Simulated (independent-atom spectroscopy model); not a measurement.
Simulated for a thin foil from relativistic binary-encounter-Bethe cross sections with tabulated yields, Coster-Kronig feeding and branching; no absorption or detector response. Only a fixed set of main lines is modelled (Kα, Kβ; from Sc Lℓ, Lη, Lα, Lβ1-4,6,15, Lγ1-3; from Gd Mα and Mβ, which are rough), and Siegbahn partners within 80 eV are merged at their weighted mean. Lines under 0.5 % are left out. Conditions: 60 keV beam, spectrum up to 40 keV.

Task: Every element of the compound shows at least one peak. Which elements are present, and in what ratio?

```
energy (keV)  relative intensity
       0.500                 8.2
       0.510                 2.4
       0.525               100.0
       0.572                51.4
       0.581                16.1
       0.652                 3.6
       3.313                83.5
       3.590                 9.7
       5.412                80.2
       5.947                10.3
```

In this model the signal per atom, relative to the largest, is 0.960 for the peak at 5.412, 0.599 for the peak at 0.525, 1.00 for the peak at 3.313.

Result: KCrO₂. Assignments: 0.500 Cr Lℓ, 0.510 Cr Lη, 0.525 O Kα1,2, 0.572 Cr Lα1,2, 0.581 Cr Lβ1, 0.652 Cr Lβ3,4, 3.313 K Kα1,2, 3.590 K Kβ1,3, 5.412 Cr Kα1,2, 5.947 Cr Kβ1,3. Intensity over signal per atom gives Cr 80.2/0.960 ≈ 83, O 100.0/0.599 ≈ 170, K 83.5/1.00 ≈ 83, in the ratio 1 : 2 : 1.
